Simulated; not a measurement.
SnS2 (Berndtite-2T), 3 atoms in the cell. The structure is trigonal, space group P-3m1 (No. 164). Conventional cell: a = 3.639 Å, b = 3.639 Å, c = 5.868 Å, α = 90.00°, β = 90.00°, γ = 120.00°. Around Sn (site symmetry -3m) lie 6 S at 2.56 Å. S (site symmetry 3m) has 3 Sn at 2.56 Å as nearest neighbours. 

| Property | Result |
| --- | --- |
| Program | unnamed code |
| Task | band structure |
| Functional | PBEsol |
| Potentials or basis | all-electron LAPW, non-relativistic |
| Cutoff | 218 eV (chosen from the basis error) |
| Basis error allowed | 0.002 eV/atom |
| k mesh | 8 × 8 × 5 |
| Occupations | fermi-dirac, width 0.05 eV |
| Spin | no spin polarisation |

Potentials or basis: all-electron LAPW, non-relativistic.

The run is started by

```sh
$ dft run input.yaml --threads 2 --pin off --max-ram 8192MiB --backend cpu --events-out ev --progress --plain --runs-dir out
```

Hardware: 2 threads of Intel(R) Xeon(R) Processor @ 2.50GHz (Skylake/Cascade Lake), on a shared host.

Question: Estimate the wall time of this run.

Answer: It took 22 s on 2 threads of Intel(R) Xeon(R) Processor @ 2.50GHz (Skylake/Cascade Lake), on a shared host, peak memory 0.36 GiB. Counts: scf iterations 8, plane waves 525, k points 40, bands 30.
